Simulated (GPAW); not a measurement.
# LaAs (Fm-3m) in GPAW: single point with PBE

Aim: the single point of LaAs with PBE.

All numbers are computed with GPAW 26.7.0; they aren't measurements. Logs are shortened: lines on timing, memory, paths and dates and some standing lists are left out, and cuts for length are marked. The log counts tension as positive stress, the text compression.

## 1. The structure

Symmetry: Fm-3m, No. 225, cubic system. Conventional cell: a = 6.151 Å, b = 6.151 Å, c = 6.151 Å, α = 90.00°, β = 90.00°, γ = 90.00°. Around La (site symmetry m-3m) lie 6 As at 3.08 Å. As (site symmetry m-3m) has 6 La at 3.08 Å as nearest neighbours.

## 2. Single point, PBE

File run.py:

```python
from ase.dft.bandgap import bandgap
from ase.io import read, write
from ase.units import GPa
from gpaw import GPAW, PW

atoms = read('POSCAR')

calc = GPAW(mode=PW(800),
            xc='PBE',
            kpts={'size': (8, 8, 8), 'gamma': True},
            occupations={'name': 'methfessel-paxton', 'order': 0, 'width': 0.05},
            nbands=20,
            convergence={'density': 1e-05, 'energy': 1e-05},
            maxiter=150,
            txt='gpaw.txt')
atoms.calc = calc
energy = atoms.get_potential_energy()
forces = atoms.get_forces()
stress = atoms.get_stress()
calc.write('gs.gpw')
write('result.traj', atoms)
print(f'Energy: {energy:.6f} eV')
print('Forces (eV/A):')
print(forces.round(4))
print('Stress (GPa):', (stress / GPa).round(3))
print('Fermi level:', round(calc.get_fermi_level(), 4), 'eV')
print(f'Gap: {bandgap(calc)[0]:.4f} eV, direct: {bandgap(calc, direct=True)[0]:.4f} eV')
```

File POSCAR:

```
LaAs
1.0
    0.0000000000      3.0755000000      3.0755000000
    3.0755000000      0.0000000000      3.0755000000
    3.0755000000      3.0755000000      0.0000000000
La As
1 1
Direct
    0.5000000000      0.5000000000      0.5000000000
    0.0000000000      0.0000000000      0.0000000000
```

Potentials or basis: GPAW PAW data sets (gpaw-data 1.2.1), pw.

Command:

```bash
$ OMP_NUM_THREADS=1 python run.py
```

gpaw.txt:

```text
__  _  _
 | _ |_)|_||  |
 |__||  | ||/\| - 26.7.0

Input parameters:
  mode=PW(ecut=800.0),
  convergence={'density': 1e-05, 'energy': 1e-05},
  kpts=MonkhorstPack(size=(8, 8, 8), gamma=True),
  maxiter=150,
  nbands=20,
  occupations=Occupations(name='methfessel-paxton', order=0, width=0.05),
  xc=XC(name='PBE')

Diagonalizing LCAO Hamiltonian
Converting LCAO to pw mode

                La

       As

Atoms  # Å, Bohr magnetons
|   | symbol |        x |        y |        z |    initial magnetic moments |
|---|--------|----------|----------|----------|-----------------------------|
| 0 |     La | 3.075500 | 3.075500 | 3.075500 | ( 0.0000,  0.0000,  0.0000) |
| 1 |     As | 0.000000 | 0.000000 | 0.000000 | ( 0.0000,  0.0000,  0.0000) |

Unit cell  # Å
| periodic |        x |        y |        z |  lengths |    angles |
|----------|----------|----------|----------|----------|-----------|
|      yes | 0.000000 | 3.075500 | 3.075500 | 4.349414 | 60.000000 |
|      yes | 3.075500 | 0.000000 | 3.075500 | 4.349414 | 60.000000 |
|      yes | 3.075500 | 3.075500 | 0.000000 | 4.349414 | 60.000000 |

Number of symmetries: 48
Symmetry operations  # r_c * U_cc + t_c -> r_c
|    | kind |            matrix            |
|----|------|------------------------------|
|  0 |  σ   |  1, 0, 0,  1, 0,-1,  1,-1, 0 |
|  1 |  C2  |  1, 0, 0,  1,-1, 0,  1, 0,-1 |
|  2 |  E   |  1, 0, 0,  0, 1, 0,  0, 0, 1 |
|  3 |  σ   |  1, 0, 0,  0, 0, 1,  0, 1, 0 |
|  4 |  C4  |  1, 0,-1,  1, 0, 0,  1,-1, 0 |
|  5 |  S6  |  1, 0,-1,  1,-1, 0,  1, 0, 0 |
|  6 |  σ   |  1, 0,-1,  0, 1,-1,  0, 0,-1 |
|  7 |  C3  |  1, 0,-1,  0, 0,-1,  0, 1,-1 |
|  8 |  S6  |  1,-1, 0,  1, 0, 0,  1, 0,-1 |
|  9 |  C4  |  1,-1, 0,  1, 0,-1,  1, 0, 0 |
| 10 |  C3  |  1,-1, 0,  0,-1, 1,  0,-1, 0 |
| 11 |  σ   |  1,-1, 0,  0,-1, 0,  0,-1, 1 |
| 12 |  σ   |  0, 1, 0,  1, 0, 0,  0, 0, 1 |
| 13 |  C4  |  0, 1, 0,  0, 1,-1, -1, 1, 0 |
| 14 |  C3  |  0, 1, 0,  0, 0, 1,  1, 0, 0 |
| 15 |  S6  |  0, 1, 0, -1, 1, 0,  0, 1,-1 |
| 16 |  C2  |  0, 1,-1,  1, 0,-1,  0, 0,-1 |
| 17 |  σ   |  0, 1,-1,  0, 1, 0, -1, 1, 0 |
| 18 |  S4  |  0, 1,-1,  0, 0,-1,  1, 0,-1 |
| 19 |  C4  |  0, 1,-1, -1, 1, 0,  0, 1, 0 |
| 20 |  C3  |  0, 0, 1,  1, 0, 0,  0, 1, 0 |
| 21 |  σ   |  0, 0, 1,  0, 1, 0,  1, 0, 0 |
| 22 |  S6  |  0, 0, 1,  0,-1, 1, -1, 0, 1 |
| 23 |  C4  |  0, 0, 1, -1, 0, 1,  0,-1, 1 |
| 24 |  S4  |  0, 0,-1,  1, 0,-1,  0, 1,-1 |
| 25 |  C3  |  0, 0,-1,  0, 1,-1,  1, 0,-1 |
| 26 |  C2  |  0, 0,-1,  0,-1, 0, -1, 0, 0 |
| 27 |  S6  |  0, 0,-1, -1, 0, 0,  0,-1, 0 |
| 28 |  S4  |  0,-1, 1,  1,-1, 0,  0,-1, 0 |
| 29 |  C4  |  0,-1, 1,  0, 0, 1, -1, 0, 1 |
| 30 |  C2  |  0,-1, 1,  0,-1, 0,  1,-1, 0 |
| 31 |  σ   |  0,-1, 1, -1, 0, 1,  0, 0, 1 |
| 32 |  C3  |  0,-1, 0,  1,-1, 0,  0,-1, 1 |
| 33 |  S6  |  0,-1, 0,  0, 0,-1, -1, 0, 0 |
| 34 |  S4  |  0,-1, 0,  0,-1, 1,  1,-1, 0 |
| 35 |  C2  |  0,-1, 0, -1, 0, 0,  0, 0,-1 |
| 36 |  C2  | -1, 1, 0,  0, 1, 0,  0, 1,-1 |
| 37 |  S6  | -1, 1, 0,  0, 1,-1,  0, 1, 0 |
| 38 |  S4  | -1, 1, 0, -1, 0, 1, -1, 0, 0 |
| 39 |  C3  | -1, 1, 0, -1, 0, 0, -1, 0, 1 |
| 40 |  S6  | -1, 0, 1,  0, 0, 1,  0,-1, 1 |
| 41 |  C2  | -1, 0, 1,  0,-1, 1,  0, 0, 1 |
| 42 |  C3  | -1, 0, 1, -1, 1, 0, -1, 0, 0 |
| 43 |  S4  | -1, 0, 1, -1, 0, 0, -1, 1, 0 |
| 44 |  C2  | -1, 0, 0,  0, 0,-1,  0,-1, 0 |
| 45 |  i   | -1, 0, 0,  0,-1, 0,  0, 0,-1 |
| 46 |  σ   | -1, 0, 0, -1, 1, 0, -1, 0, 1 |
| 47 |  C2  | -1, 0, 0, -1, 0, 1, -1, 1, 0 |

BZ-sampling:
  Number of BZ points: 512
  Number of IBZ points: 29

  Monkhorst-Pack size: [8, 8, 8]
  Monkhorst-Pack shift: [0.0625, 0.0625, 0.0625]

K-points  # in reciprocal-cell coordinates
|     |                                coordinates |     weight |
|-----|--------------------------------------------|------------|
|   0 | (  0.00000000,   0.00000000,   0.00000000) | 0.00195312 |
|   1 | (  0.12500000,   0.12500000,   0.00000000) | 0.01171875 |
|   2 | (  0.12500000,   0.12500000,   0.12500000) | 0.01562500 |
|   3 | (  0.25000000,   0.12500000,   0.12500000) | 0.02343750 |
|   4 | (  0.25000000,   0.25000000,   0.00000000) | 0.01171875 |
|   5 | (  0.25000000,   0.25000000,   0.12500000) | 0.04687500 |
|   6 | (  0.25000000,   0.25000000,   0.25000000) | 0.01562500 |
|   7 | (  0.37500000,   0.25000000,  -0.37500000) | 0.04687500 |
|   8 | (  0.37500000,   0.25000000,   0.12500000) | 0.04687500 |
|   9 | (  0.37500000,   0.25000000,   0.25000000) | 0.04687500 |
| ... |                                            |            |
|  28 | (  0.50000000,   0.50000000,   0.50000000) | 0.00781250 |

Plane wave coefficients: 3004
Cutoff: 800.0 eV

Spin-components: 1 (collinear spins)
Bands:           20
Projectors:      13
Spin-degeneracy: 2
Datatype:        complex128

Parallelization:
  kpt:    1
  domain: 1
  band:   1

Density:
  Valence electrons: 16.0
  Components: 1
  Grid points: [30 30 30]
  Charge: 0.0  # |e|

Potential:
  Grid points: [30 30 30]

species:
  La:
    name:    Lanthanum
    Z:       57.0
    valence: 11
    core:    46
    charge:  0.0  # [|e|]
    compensation charges:
      type: gauss
      rc: 0.35  # [Å]
      lmax: 2
    cutoffs:
      filter: 1.17  # [Å]
      core: 2.19  # [Å]
    projectors
    | kind |    occ | energy [eV] | rcut [Å] |
    |------|--------|-------------|----------|
    |   5s |  2.000 |     -38.923 |    1.164 |
    |   6s |  2.000 |      -3.679 |    1.164 |
    |   5p |  6.000 |     -22.400 |    1.164 |
    |   6p |  0.000 |      -1.352 |    1.164 |
    |   5d |  1.000 |      -3.090 |    1.164 |
    |   4f |  0.000 |      -4.340 |    1.164 |
    |    d |        |      24.122 |    1.164 |
    |    f |        |      22.872 |    1.164 |

    Using partial waves for La as LCAO basis

  As:
    name:    Arsenic
    Z:       33.0
    valence: 5
    core:    28
    charge:  0.0  # [|e|]
    compensation charges:
      type: gauss
      rc: 0.33  # [Å]
      lmax: 2
    cutoffs:
      filter: 1.87  # [Å]
      core: 2.96  # [Å]
    projectors
    | kind |    occ | energy [eV] | rcut [Å] |
    |------|--------|-------------|----------|
    |   4s |  2.000 |     -14.487 |    1.058 |
    |   4p |  3.000 |      -5.196 |    1.058 |
    |    s |        |      12.725 |    1.058 |
    |    p |        |      22.016 |    1.058 |
    |    d |        |       0.000 |    1.058 |

    Using partial waves for As as LCAO basis

Reference energy: -292616.096321  # eV

eigensolver:
  PPCG
  Converge bands: occupied
  niter=2

density mixing:
  MSR1-Mixer
  Pratt-step length: 0.05
  Maximum mixing coefficient: 0.75
  Old densities: 10
  SVD Regularization: 0.005
  Good broyden scale: 1.0
  Trust region scale: 1.0
  Backstep threshold: 4.0
  History deletion threshold: 6.0
  Fourier metric: weight=20.0, sigma=0.015

occupation numbers:
  Methfessel-Paxton:
    width: 0.0500  # eV
    order: 0

poisson solver:
  ecut: 6400.0  # eV

xc functional:
  name: PBE with 2 nearest neighbor stencil

convergence criteria:
- Maximum integral of absolute [dens]ity change: 1e-05 electrons / valence electron
- Maximum [total energy] change in last 3 cyles: 1e-05 eV / valence electron
- Maximum integral of absolute [eigenst]ate change: 4e-08 eV^2 / valence electron
maximum number of iterations: 150

SCF iterations
|iter     | |      energy | eigst |  dens |
|---------|-|-------------|-------|-------|
|iter:   1| |  -12.745849 | -0.71 |       |
|iter:   2| |  -12.681124 | -2.57 | -1.06 |
|iter:   3| |  -12.515296 | -1.53 | -1.10 |
|iter:   4| |  -12.521441 | -3.20 | -1.69 |
|iter:   5| |  -12.522745 | -2.89 | -2.01 |
|iter:   6| |  -12.522774 | -4.91 | -3.21 |
|iter:   7| |  -12.522778c| -6.44 | -3.64 |
|iter:   8| |  -12.522779c| -7.82c| -4.33 |
|iter:   9| |  -12.522779c| -8.27c| -5.14c|

Converged in 9 steps
Energy contributions relative to reference atoms: (reference = -292616.096321)

Energy contributions:
  Kinetic:          24.459729
  Coulomb:         -22.254676
  Zero:             -0.478416
  External:          0.000000
  Xc:              -14.249359
  Entropy:          -0.000113
  Spinorbit:         0.000000
  ----------------------------
  Free energy:     -12.522835
  Extrapolated:    -12.522779

dipole moment: (-20.361521, -20.361521, -20.361521)  # |e|*Ang

Fermi level: 7.720
Eigenvalues  # (at kpt = [0.000, 0.000, 0.000])
| band index |      eig [eV] | occ [0-2] |
|------------|---------------|-----------|
|          0 |       -24.311 |     2.000 |
|          1 |        -7.864 |     2.000 |
|          2 |        -7.864 |     2.000 |
|          3 |        -7.864 |     2.000 |
|          4 |        -2.108 |     2.000 |
|          5 |         7.870 |     0.000 |
|          6 |         7.870 |     0.000 |
|          7 |         7.870 |     0.000 |
|          8 |         9.404 |     0.000 |
|          9 |         9.404 |     0.000 |
|         10 |         9.404 |     0.000 |
|         11 |        10.176 |     0.000 |
|         12 |        10.280 |     0.000 |
|        ... |               |           |
|         19 |        11.430 |     0.000 |

No gap
No difference between direct/indirect transitions

Forces  # eV/Ang
|       x |        y |        z |
|---------|----------|----------|
| 0.00000 |  0.00000 |  0.00000 |  # La   0
| 0.00000 | -0.00000 | -0.00000 |  # As   1

Stress tensor  # eV/Ang^3
|         x |         y |         z |
|-----------|-----------|-----------|
| -0.009762 |  0.000000 | -0.000000 |
|  0.000000 | -0.009762 |  0.000000 |
| -0.000000 |  0.000000 | -0.009762 |

# Writing to gs.gpw (mode='')
```

It took 44 s on 1 thread of AMD EPYC 7R43 (Zen 3), shared host; peak memory 0.22 GiB.

What came out:

```yaml
Free_energy: -12.5228 eV
Pressure: 1.6 GPa
Band_gap_on_the_k_mesh: none (metal or under the smearing width)
```

Caveat: one-centre terms of the f shell are cut off. Spin-orbit coupling is left out, which matters for the levels of La.
